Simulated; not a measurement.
## Point defect: Fe on an Al site in AlGaN2

The calculation used DFT PBE, scalar-relativistic, plane waves, PAW. Settings: 420 eV cutoff, 2×2×2 k-mesh, shifted by half a step, Gaussian smearing of 0.01 eV, collinear spin.

Host crystal, relaxed:

```cif
data_structure
_symmetry_space_group_name_H-M 'P 1'
_symmetry_Int_Tables_number 1
_cell_length_a 3.1683
_cell_length_b 3.1683
_cell_length_c 4.4631
_cell_angle_alpha 90.000
_cell_angle_beta 90.000
_cell_angle_gamma 90.000
_cell_volume 44.80
loop_
_atom_site_label
_atom_site_type_symbol
_atom_site_fract_x
_atom_site_fract_y
_atom_site_fract_z
_atom_site_occupancy
Al1 Al 0.50000 0.50000 0.50000 1
Ga1 Ga 0.00000 0.00000 0.00000 1
N1 N 0.50000 0.00000 0.73827 1
N2 N 0.00000 0.50000 0.26173 1
```

Supercell of 32 atoms, rows in host cell vectors: 2 0 -1; -2 0 -1; 0 2 1. Atoms relax at the host's cell, keeping the symmetry that the supercell leaves at the site. The cell is small, so energies carry finite-size errors of tenths of an eV. The host's Kohn–Sham gap is 2.65 eV. Atoms are taken from and returned to the elements' standard states. Charged cells are corrected for image charges with the computed static dielectric tensor (mean 9.6) and aligned with the host's potential at far atoms (alignment terms reach 0.28 eV; the program doubts the alignment in some charges, where it is up to 0.28 eV). No band-filling term is added, and the Fermi level counts from the host's valence band top.

Defect: Fe on an Al site set at (0.500, 0.500, 0.500) of the host cell. Before relaxation its nearest neighbours are 4 N at 1.91 Å.

| charge | E_f at the valence band top (eV) | over the neutral state (eV) | moment (μB) | largest move (Å) | atoms near the site |
| --- | --- | --- | --- | --- | --- |
| +1 | 3.32 | -0.46 | 4.00 | 0.05 | 4 N at 1.91 Å |
| 0 | 3.79 | 0.00 | 5.00 | 0.06 | 4 N at 1.97 Å |
| -1 | 6.29 | 2.50 | 4.00 | 0.11 | 4 N at 2.02 Å |

Among the charges computed the stable one is +1 at the valence band top, changing to 0 at 0.46 eV, changing to -1 at 2.50 eV. Without the alignment that the program doubts, the level (0/-1) would lie at 2.78 eV, outside the gap, so these runs don't decide whether the defect changes charge there.

Timing: 8 of the runs behind this took 1.9 to 40 s of wall time each (median 23 s), on 1 to 4 threads of Arm Neoverse N1 or Intel Xeon 6975P-C (Granite Rapids), where recorded. For example: PBE single point, 12 s on 4 threads; PBE relaxation (3 runs), 33 to 40 s each on 4 threads. Launch command of the longest: `dft run input.yaml --threads 4 --pin off --max-ram 6144MiB --backend cpu --events-out ev --progress --plain --runs-dir out`. The times give a sense of scale, and aren't a controlled comparison. Some machines were shared with other jobs. The program was a development build.
